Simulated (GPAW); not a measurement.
The system is NaCl.

```
CELL_PARAMETERS angstrom
3.50219 0.00000 0.00000
0.00000 3.50219 0.00000
0.00000 0.00000 3.50219
ATOMIC_POSITIONS crystal
Cl 0.50000 0.50000 0.50000
Na 0.00000 0.00000 0.00000
```

Measurements of this composition are mostly on another form, of space group No. 225.

- Program: GPAW 26.7.0
- Task: relaxation of cell and atoms
- Functional: PBEsol
- Dispersion: D4
- Potentials or basis: PAW data sets generated in the run's folder for this functional
- Cutoff: 800 eV
- Basis: pw
- k mesh: 8 × 8 × 8
- Occupations: fermi-dirac, width 0.05 eV
- Spin: no spin polarisation

At the start: pressure -1.7 GPa; volume 21.48 Å³/atom.

Q: How do energy, volume and symmetry change on relaxing?

A: Over 3 steps the energy falls by 7.1 meV/atom and the volume is 20.02 Å³/atom (-6.8 %); space group Pm-3m (No. 221, to 0.05 Å).

Step by step:
```
step  energy change (eV)  largest force (eV/Å)  pressure (GPa)  volume (Å³)
   1              0.0000                0.0000           -1.66        42.96
   2             -0.0020                0.0000           -1.56        42.75
   3             -0.0143                0.0000            0.18        40.04
```

Final structure:
```
Cl Na
1.0
     3.42096    0.00000    0.00000
     0.00000    3.42096    0.00000
     0.00000    0.00000    3.42096
Cl Na
1 1
Direct
  0.50000 0.50000 0.50000
  0.00000 0.00000 0.00000
```

Caveat: the real-space grid changes only in steps as the cell moves.

The PBEsol+D4 cell relaxation behind this (2 atoms in its input) took 55 s on one thread of Arm Neoverse V1. The host was shared with other jobs.
